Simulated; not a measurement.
**Stress against strain in CdS**

```
CELL_PARAMETERS angstrom
0.00000 2.94295 2.94295
2.94295 0.00000 2.94295
2.94295 2.94295 0.00000
ATOMIC_POSITIONS crystal
Cd 0.00000 0.00000 0.00000
S 0.75000 0.75000 0.75000
```

Atoms are numbered in the order listed.

Structure from Materials Project entry mp-2469 (possibly hypothetical), not relaxed further.

These are results of DFT, PBEsol, all-electron LAPW, scalar-relativistic, not measurements.

Numerical set-up: a Γ-centred 7×7×7 k mesh, Fermi–Dirac smearing of 0.02 eV, basis error target 0.5 meV/atom, no spin polarisation.

The strain is applied along the Cartesian axes of the cell as listed (the other components stay zero). Fractional coordinates are held (clamped ions).

σ is the change of stress from the unstrained cell, whose pressure is -1.78 GPa (positive in compression); in σ tension is positive, so slopes are stress–strain coefficients at that pressure.

Only quantities that a quadratic follows smoothly over the whole series are listed; rougher ones are left out.

```tsv
εzz	σzz (GPa)	σxx (GPa)
-0.0300	-2.08	-1.53
-0.0200	-1.37	-0.98
-0.0100	-0.68	-0.48
0.0000	0.00	0.00
0.0200	1.32	0.86
0.0300	1.96	1.24
```

(1) Fit the series and read off the stiffness at zero strain.

(2) One run, at εzz = 0.0100, is withheld. Predict its row.

Answers

(1) Least-squares fits y = p0 + p1 x + p2 x² to the rows give σzz (GPa): p1 = 67.3, p2 = -67; σxx (GPa): p1 = 46.1, p2 = -160. So C11 = 67 GPa and C12 = 46 GPa, which gives B = (C11 + 2 C12)/3 = 53 GPa.

(2) The fits give 0.67, 0.45; the run gave 0.67, 0.44.

Time and hardware: 7 timed runs behind this (inputs of 2 atoms) needed 8.1 to 11 s of wall time each (median 10 s), on one thread of Intel Xeon 6975P-C (Granite Rapids). Launch command: `dft run input.yaml --threads 1 --pin off --max-ram 3072MiB --backend cpu --events-out ev --progress --plain --runs-dir out`. The hosts were shared, and the program was a development build.
